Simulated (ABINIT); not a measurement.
**BaO in ABINIT: the effect of exchange share**

The system is BaO.

```
Ba O
1.0
     0.00000    2.75000    2.75000
     2.75000    0.00000    2.75000
     2.75000    2.75000    0.00000
Ba O
1 1
Direct
  0.00000 0.00000 0.00000
  0.50000 0.50000 0.50000
```

Alike in all runs:

| Item | Value |
| --- | --- |
| Program | ABINIT 10.8.3 (patched build) |
| Task | single point |
| Functional | PBE0 |
| Potentials or basis | SPMS NC PBE v1.0 |
| Cutoff | 952 eV |
| k mesh | 3 × 3 × 3 |
| Occupations | fermi-dirac, width 0.05 eV |
| Spin | no spin polarisation |
| Share of exact exchange | 0.5 |
| Most SCF steps | 60 |

Task: One run gave: gap on the mesh 6.83 eV. Which exchange share did it use?
A. 0.5
B. 0.05
C. 0.25
D. 0.15

Result: A.

```tsv
exchange share	gap on the mesh (eV)
0.25	4.71
0.05	3.06
0.15	3.88
0.5	6.83
```

Caveats: all runs use coarse meshes; exact exchange is summed on a coarse mesh, which widens gaps by tenths of an eV; spin-orbit coupling is left out, which moves the levels of the heavy elements; an odd mesh through Γ misses points on the zone boundary, where band edges often lie.

Runs at the PBE level aren't shown here.

Time and hardware: 4 timed runs behind this (PBE0 single point; inputs of 2 atoms) needed 3 to 9.9 min of wall time each, on 4 MPI ranks of Arm Neoverse N1. Launch command: `mpirun --bind-to none -np 4 abinit run.abi > log 2>&1`. The hosts were shared with other jobs.
